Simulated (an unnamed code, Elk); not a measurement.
**Core levels against volume in InSe**

```xyz
4
Lattice="5.8679 -2.0550 0.0000 5.8679 2.0550 0.0000 -1.5994 0.0000 4.3237" Properties=species:S:1:pos:R:3 pbc="T T T"
In   10.3665    0.0000    0.0216
In   -0.2301    0.0000    4.3020
Se    6.7188    0.0000    2.7758
Se    3.4176    0.0000    1.5479
```

Atom numbers follow the list: In1, In2, Se3, Se4.

The geometry is COD entry 1540841, unchecked; take it as a test cell.

The calculation used DFT, PBE, all-electron APW+lo, Dirac cores, scalar-relativistic bands (Elk 11.2.3 with local patches).

The runs use a Γ-centred 6×6×6 k mesh, Fermi–Dirac smearing of 0.0136 eV, R·Kmax = 8 on the mean sphere radius, lmax = 10, no spin polarisation; the unnamed code's LAPW agrees with Elk's plain run of this crystal within 0.15 eV in the gap (where the two part, Elk's levels and gaps are left out).

The cell is scaled evenly. Fractional coordinates are held (clamped ions).

Sphere radii are held at In 2.33, Se 2.15 bohr; cores are solved by the Dirac equation on point nuclei.

Only quantities that a quadratic follows smoothly over the whole series are listed; rougher ones are left out.

| ln(V/Vcell) | In 4s below the valence top (eV) | Se 3p3/2 below the valence top (eV) |
| --- | --- | --- |
| -0.0619 | 115.279 | 145.146 |
| -0.0408 | 115.246 | 145.099 |
| -0.0202 | 115.216 | 145.055 |
| -0.0101 | 115.203 | 145.034 |
| 0.0000 | 115.190 | 145.013 |
| 0.0198 | 115.166 | 144.974 |
| 0.0392 | 115.145 | 144.938 |
| 0.0583 | 115.126 | 144.903 |

Question: Fit the series: how does the valence top move against each core level?

Answer: Least-squares fits y = p0 + p1 x + p2 x² to the rows give In 4s below the valence top (eV): p1 = -1.26, p2 = 2.9; Se 3p3/2 below the valence top (eV): p1 = -2.01, p2 = 2.1. Were the core levels fixed on an absolute scale, p1 would be the deformation potential of the valence top; they shift too, and differently on each atom.

Question: One run, at ln(V/Vcell) = 0.0100, is withheld. Predict its row.

Answer: The fits give 115.178, 144.993; the run gave 115.178, 144.993.

Wall times with 4 atoms in the input: unnamed code, 1.7 min. They ran on one thread of various Arm Neoverse and Intel Xeon processors. The times give a sense of scale. The hosts were shared with other jobs. The unnamed code was a development build.
